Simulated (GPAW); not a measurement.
MgS3:

```
S Mg
1.0
     4.23063    0.00000    0.00000
     0.00000    4.83045    0.00000
     0.00000    0.00000    3.66443
S Mg
3 1
Direct
  0.50000 0.50000 0.65472
  0.00000 0.00000 0.34525
  0.50000 0.00000 0.55686
  0.00000 0.50000 0.10984
```

The cell comes from a database or a generator and needn't be the stable form of this composition.

* Program: GPAW 26.7.0
* Task: relaxation of cell and atoms
* Functional: PBEsol
* Potentials or basis: PAW data sets generated in the run's folder for this functional
* Cutoff: 800 eV
* Basis: pw
* k mesh: 4 × 4 × 5
* Occupations: fermi-dirac, width 0.05 eV
* Spin: no spin polarisation

At the start: pressure -1.9 GPa; volume 18.72 Å³/atom.

Problem. How do energy, volume and symmetry change on relaxing?

Solution. Over 12 steps the energy falls by 30.1 meV/atom and the volume is 18.07 Å³/atom (-3.5 %); space group Pmm2 (No. 25, to 0.05 Å).

The path:
| step | energy change (eV) | largest force (eV/Å) | pressure (GPa) | volume (Å³) |
| --- | --- | --- | --- | --- |
| 1 | 0.0000 | 0.6727 | -1.95 | 74.89 |
| 2 | -0.0234 | 0.5506 | -1.85 | 74.70 |
| 3 | -0.1100 | 0.2798 | -0.84 | 73.20 |
| 4 | -0.1129 | 0.2332 | -0.69 | 73.08 |
| 5 | -0.1185 | 0.0592 | -0.08 | 72.65 |
| 6 | -0.1187 | 0.0567 | -0.09 | 72.65 |
| 7 | -0.1201 | 0.0346 | -0.10 | 72.48 |
| 8 | -0.1203 | 0.0260 | -0.04 | 72.38 |
| 9 | -0.1203 | 0.0277 | 0.01 | 72.34 |
| 10 | -0.1203 | 0.0271 | 0.03 | 72.31 |
| 11 | -0.1204 | 0.0284 | 0.06 | 72.28 |
| 12 | -0.1205 | 0.0188 | 0.06 | 72.28 |

Final structure:
```xyz
4
Lattice="4.0753 0.0000 0.0000 0.0000 4.9123 0.0000 0.0000 0.0000 3.6105" Properties=species:S:1:pos:R:3 pbc="T T T"
S     2.0377    2.4561    2.3145
S     0.0000    0.0000    1.2146
S     2.0377    0.0000    2.0703
Mg    0.0000    2.4561    0.4181
```

Caveat: the k mesh is coarse (spacing up to 0.37 Å⁻¹), so the values aren't converged; the real-space grid changes only in steps as the cell moves.

The PBEsol cell relaxation behind this (4 atoms in its input) took 5.9 min of wall time on one thread of Arm Neoverse V2. The host was shared with other jobs.
